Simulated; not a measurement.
LiZnPS4, a database entry at a rescaled volume

```yaml
crystal:
  lattice:
    - [0.00000, 5.79628, 0.00000]
    - [5.79628, 0.00000, 0.00000]
    - [2.89814, 2.89814, -4.50227]
  atoms:
    - { symbol: P, position: [0.75000, 0.25000, 0.50000] }
    - { symbol: Li, position: [0.50000, 0.50000, 0.00000] }
    - { symbol: S, position: [0.41200, 0.92230, 0.73040] }
    - { symbol: S, position: [0.07770, 0.14240, 0.26960] }
    - { symbol: S, position: [0.85760, 0.34730, 0.73040] }
    - { symbol: S, position: [0.65270, 0.58800, 0.26960] }
    - { symbol: Zn, position: [0.00000, 0.00000, 0.00000] }
```

Level: r2SCAN, no spin polarisation; 500 eV; 6×6×6 Γ-centred mesh; fermi-dirac occupations (width 0.0447 eV); the program, fixed geometry.

Give the Bader charges.

Bader charges in e: Li +0.89, Zn +0.98, P +1.47, S -0.83. In the mean P gives up most and S takes most.

What is the character of the valence top and the conduction bottom?

Within 0.7 eV of the edges, the states project mainly on S p (95 %) below the gap and on S p (50 %) and P s (27 %) above it.

Is it stable against the elements?

-0.79 eV an atom against the elements' usual phases (free molecules for gases, crystals otherwise, with no correction for O₂ or N₂), so it is bound against them; other compounds may still compete. Relaxing would lower it.

What is the band gap?

The gap is 3.00 eV, indirect (the least direct gap found is 3.41 eV).

Which atom feels the largest force, and which way?

The largest is on S6 (and as large on other atoms): 0.25 eV/Å, components (-0.03, 0.25, -0.02). It makes 45° with the line to a nearest neighbour, P1 at 2.06 Å, pointing towards it.

What does the stress say?

The pressure is -1.3 GPa (compression positive), so with the atoms held at these fractions the cell would first shrink.

Origin: a database entry at a rescaled volume.

Time and hardware: the run behind this (7 atoms in its input) took 2.2 min (wall time) on one thread (processor not recorded). The program was a development build.
